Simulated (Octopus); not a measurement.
Crystal: BaSi2.

```xyz
3
Lattice="4.0620 0.0000 0.0000 -2.0310 3.5178 0.0000 0.0000 0.0000 5.4091" Properties=species:S:1:pos:R:3 pbc="T T T"
Ba    0.0000    0.0000    0.0000
Si    0.0000    2.3452    2.3571
Si    2.0310    1.1726    3.0520
```

The cell is a database's computed one.

```yaml
Program: Octopus 16.4
Task: single point
Functional: PBE
Potentials_or_basis: pseudodojo_pbe (PseudoDojo 0.5, PBE)
Grid_spacing: 0.150 Å
k_mesh: 8 × 8 × 5
Occupations: fermi-dirac, width 0.05 eV
Spin: no spin polarisation
```

On this cell: largest force 0.088 eV/Å; band gap on the k mesh none (metal or under the smearing width).

The same run follows on a disturbed copy (atoms moved at random, drawn with an rms of 0.05 Å):

```
Ba Si
1.0
     4.06203    0.00000    0.00000
    -2.03101    3.51782    0.00000
     0.00000    0.00000    5.40911
Ba Si
1 2
Direct
  0.00878 0.01270 0.00592
  0.34138 0.66649 0.44006
  0.66067 0.32542 0.55807
```

Q: What does the disturbed cell give?

A: The energy (extrapolated to zero smearing) moves by +9.0 meV/atom; largest force 0.530 eV/Å; band gap on the k mesh none (metal or under the smearing width).

Forces in eV/Å, atoms in the order of the input:
```
Ba   0.007 -0.137 -0.122
Si  -0.340 -0.149 -0.174
Si   0.333  0.287  0.296
```

Cost: of two timed runs behind this (PBE single point; inputs of 3 atoms), the shorter needed 4.7 min of wall time and the longer 18 min, on one thread of Arm Neoverse V2. Launch command: `OMP_NUM_THREADS=1 octopus > out.log`. The hosts were shared with other jobs.
